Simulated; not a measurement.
# TaRu: the cost of one run

Computed with an electronic-structure code (DFT PBE, scalar-relativistic, plane waves, PAW, unless a step's input says otherwise).

1 further run of the same task is left out (set aside as unsound or not needed).

## (1) The structure to begin with

It takes space group Cmmm (No. 65, orthorhombic). Conventional cell: a = 3.308 Å, b = 4.683 Å, c = 4.162 Å, α = 90.00°, β = 90.00°, γ = 90.00°. Ta (site symmetry mmm) has 4 Ru at 2.66 Å and 4 Ta at 2.87 Å as nearest neighbours. Around Ru (site symmetry mmm) lie 4 Ta at 2.66 Å and 4 Ru at 2.87 Å.

As a file:

```
CELL_PARAMETERS angstrom
1.65412 -2.34161 0.00000
1.65412 2.34161 0.00000
0.00000 0.00000 4.16242
ATOMIC_POSITIONS crystal
Ta 0.50000 0.50000 0.50000
Ru 0.00000 0.00000 0.00000
```

The structure comes from the Materials Project (structure only).

## (2) A first look at the start

The input, input.yaml:

```yaml
crystal:
  lattice:
    - [1.654122, -2.341613, 0.0]
    - [1.654122, 2.341613, 0.0]
    - [0.0, 0.0, 4.162423]
  atoms:
    - { symbol: Ta, position: [0.5, 0.5, 0.5] }
    - { symbol: Ru, position: [0.0, 0.0, 0.0] }
basis:
  ecutwfc: 420
kpoints:
  mp_grid: { grid: [6, 6, 4] }
hamiltonian:
  xc: pbe
scf:
  occupations: { method: gaussian, width: 0.1 }
output:
  forces: true
  stress: true
  eigenvalues: true
```

Launch:

```console
> dft run input.yaml --threads 1 --pin off --max-ram 1228MiB --backend cpu --events-out ev --progress --plain --runs-dir out
```

What time and memory should one allow on 1 thread of an Arm CPU, shared host?

About 1.5 s, with a peak of 0.29 GiB.
